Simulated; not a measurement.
**ScCu**

```xyz
2
Lattice="3.2409 0.0000 0.0000 0.0000 3.2409 0.0000 0.0000 0.0000 3.2409" Properties=species:S:1:pos:R:3 pbc="T T T"
Sc    1.6204    1.6204    1.6204
Cu    0.0000    0.0000    0.0000
```

Atoms are numbered in the order listed.

Conventional cell: a = 3.241 Å, b = 3.241 Å, c = 3.241 Å, α = 90.00°, β = 90.00°, γ = 90.00°. Around Sc (atom 1) lie 8 Cu at 2.81 Å. Cu (atom 2) is surrounded by 8 Sc at 2.81 Å.

The cell is the one relaxed in the Materials Project (mp-1169), not relaxed further here; entries there can be hypothetical.

Levels of theory: DFT, r2SCAN, all-electron LAPW, scalar-relativistic; DFT, r2SCAN, PAW with the program's default frozen-core files, scalar-relativistic.

For LAPW: a Γ-centred 13×13×13 k mesh, Fermi–Dirac smearing of 0.05 eV, basis error target 1 meV/atom, no spin polarisation. PAW takes a cutoff of 500 eV at this cell (files made with PBE, cores remade for this functional). The runs share mesh, smearing and spin set-up. Values come from LAPW unless marked.

```yaml
Pressure_at_this_cell: -0.29 GPa
Band_gap: "none: bands cross the Fermi level, a metal"
Density_of_states_at_the_Fermi_level_0.2_eV_bin: 1.29 states/eV per cell
Löwdin_charges_with_0.36_e_of_the_cell_spilling_out_of_the_atomic_basis_so_their_sizes_and_signs_hang_on_that_basis: Sc1 0.12, Cu2 0.23 e
Bader_charges_from_the_PAW_run: Sc1 +1.49, Cu2 -1.49 e
Volume_per_atom: 17.02 Å³
```

Run times: of two timed runs behind this (inputs of 2 atoms), the shorter needed 21 s of wall time and the longer 28 s, on one thread (processor not recorded). The program was a development build.
